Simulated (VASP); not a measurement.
## CeN under changes of volume

One of the cells (16.043 Å³/atom); the others are scaled copies at fixed shape and fractional positions:

```xyz
2
Lattice="0.0000 2.5221 2.5221 2.5221 0.0000 2.5221 2.5221 2.5221 0.0000" Properties=species:S:1:pos:R:3 pbc="T T T"
Ce    0.0000    0.0000    0.0000
N     2.5221    2.5221    2.5221
```

```yaml
Program: VASP 6.6.1
Functional: PBE
Potentials_or_basis: VASP PAW PBE potentials, release 64 (Ce, N)
Cutoff: 520 eV
k_mesh: 9 × 9 × 9
Occupations: fermi-dirac, width 0.05 eV
Spin: collinear spin, ferromagnetic start
Starting_moments: "[1.0, 0.0] μB"
```

```tsv
volume (Å³/atom)	energy over the lowest point (meV/atom)	pressure (GPa)	moment (μB per cell)
14.785	59.37	15.5	0.00
15.099	33.26	11.1	0.01
15.414	15.28	7.1	0.02
16.043	0.00	0.6	0.18
16.357	?	?	?
16.672	7.31	-4.3	0.42
```

**Question.** What does the run at 16.357 Å³/atom give?

**Answer.** Energy over the lowest point 1.36 meV/atom; pressure -2.1 GPa; moment 0.30 μB per cell.

Worked out: A Birch-Murnaghan fit of order 3 (a polynomial in V^(-2/3)) to the other rows has its minimum at 16.13 Å³/atom with B0 = V·E''(V) = 142 GPa and B' = 5.3. It gives 1.17 meV/atom at 16.357 Å³/atom, against the run's 1.36, and -dE/dV = -1.9 GPa, against -2.1. A parabola through the other rows of the moment, of slope 0.397 μB per Å³/atom there, gives 0.28 μB, against the run's 0.30.

Energies are extrapolated to zero smearing.

Caveats: the magnetic or orbital state may not be the lowest; without U or exact exchange the f levels are misplaced, which can close gaps and shift moments and volumes.

Timing: 6 timed runs behind this (PBE equation of state; inputs of 2 atoms) needed 40 to 82 s of wall time each (median 54 s), on one MPI rank of AMD EPYC 9R45 (Zen 5). Launch command: `mpirun -np 1 vasp_std > vasp.out`. The hosts were shared with other jobs.
